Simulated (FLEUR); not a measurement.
## ScF3 under changes of volume

One of the cells (16.150 Å³/atom); the others are scaled copies at fixed shape and fractional positions:

```xyz
4
Lattice="4.0125 0.0000 0.0000 0.0000 4.0125 0.0000 0.0000 0.0000 4.0125" Properties=species:S:1:pos:R:3 pbc="T T T"
Sc    0.0000    0.0000    0.0000
F     0.0000    0.0000    2.0062
F     0.0000    2.0062    0.0000
F     2.0062    0.0000    0.0000
```

| Item | Value |
| --- | --- |
| Program | FLEUR MaX-R8.1 (later development tree) |
| Functional | revPBE |
| Potentials or basis | all-electron |
| Basis | FLAPW |
| Kmax | 5.08 1/bohr |
| k mesh | 7 × 7 × 7 |
| Occupations | fermi-dirac, width 0.05 eV |
| Spin | no spin polarisation |

```csv
volume (Å³/atom),energy over the lowest point (meV/atom),gap on the mesh (eV)
15.181,?,?
15.504,51.85,6.63
16.150,18.47,6.41
16.796,2.31,6.20
17.119,0.00,6.10
```

**Question.** What does the run at 15.181 Å³/atom give?

**Answer.** Energy over the lowest point 76.42 meV/atom; gap on the mesh 6.74 eV.

Worked out: A Birch-Murnaghan fit of order 2 (a polynomial in V^(-2/3)) to the other rows has its minimum at 17.19 Å³/atom, just outside them, with B0 = V·E''(V) = 84 GPa. It gives 76.25 meV/atom at 15.181 Å³/atom, against the run's 76.42. A straight line through the other rows of the gap, of slope -5.35 eV per unit of ln V, extrapolates to 6.74 eV, against the run's 6.74.

Energies are extrapolated to zero smearing.

Caveats: an odd mesh through Γ misses points on the zone boundary, where band edges often lie.

Run times: 5 timed runs behind this (revPBE equation of state; inputs of 4 atoms) took 1.7 to 2.4 min of wall time each (median 2.2 min), on one thread of AMD EPYC 7R43 (Zen 3). Launch command: `inpgen -f crystal.txt -profile fastHighL; fleur_MPI`. The hosts were shared with other jobs, which can slow a run.
